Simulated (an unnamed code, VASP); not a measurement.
## MgB2: VASP and the unnamed code over several settings

```xyz
3
Lattice="3.1256 0.0000 0.0000 -1.5628 2.7068 0.0000 0.0000 0.0000 3.5694" Properties=species:S:1:pos:R:3 pbc="T T T"
Mg    0.0000    0.0000    0.0000
B     1.5628    0.9023    1.7847
B     0.0000    1.8046    1.7847
```

Single points on this cell with VASP 6.6.1 and the unnamed code. Each row is one pair of runs. Alike in all rows: spin: off; k mesh: 10 × 10 × 8; smearing: fermi-dirac, width 0.05 eV.

| level | VASP's potentials, cutoff | unnamed code's potentials, cutoff | gap on the k mesh at the Fermi level (eV), VASP | gap on the k mesh at the Fermi level (eV), the unnamed code | pressure (GPa), VASP | pressure (GPa), the unnamed code | largest component of the traceless stress (GPa), VASP | largest component of the traceless stress (GPa), the unnamed code |
| --- | --- | --- | --- | --- | --- | --- | --- | --- |
| r2SCAN | VASP PAW PBE potentials, release 64 (Mg, B), 520 eV | unnamed-code PAW, 500 eV | none | none | -8.0 | -7.6 | 1.30 | 1.53 |
| PBE | VASP PAW PBE potentials, release 64 (Mg, B), 520 eV | unnamed-code PAW, 420 eV | none | none | -6.6 | -6.3 | 1.34 | 1.46 |
| revPBE | VASP PAW PBE potentials, release 64 (Mg, B), 520 eV | unnamed-code PAW, 420 eV | none | none | -4.2 | -3.8 | 1.14 | 1.25 |
| LDA | VASP PAW LDA potentials, release 64 (Mg, B), 520 eV | unnamed-code PAW, 420 eV | none | none | -13.0 | -12.4 | 1.80 | 1.89 |

Pressure (GPa): the two programs differ by at most 0.58; largest component of the traceless stress (GPa): the two programs differ by at most 0.23.

A gap of «none» marks a metal or a gap that the smearing closes.

Caveats: the PAW data sets were made with another functional, which shifts forces and pressure a little (VASP); the PAW data sets come from PBE, with cores solved anew for the run's functional, which leaves a small shift of forces and pressure (unnamed code).

Wall times: revPBE single point in the unnamed code, 0.62 s on 2 threads; LDA single point in the unnamed code, 1.1 s on 2 threads; r2SCAN single point in the unnamed code, 2.2 s on one thread. Between them, the runs used 1 to 2 threads of various AMD EPYC, Arm Neoverse and Intel Xeon processors. The hosts were shared with other jobs. The unnamed code was a development build.
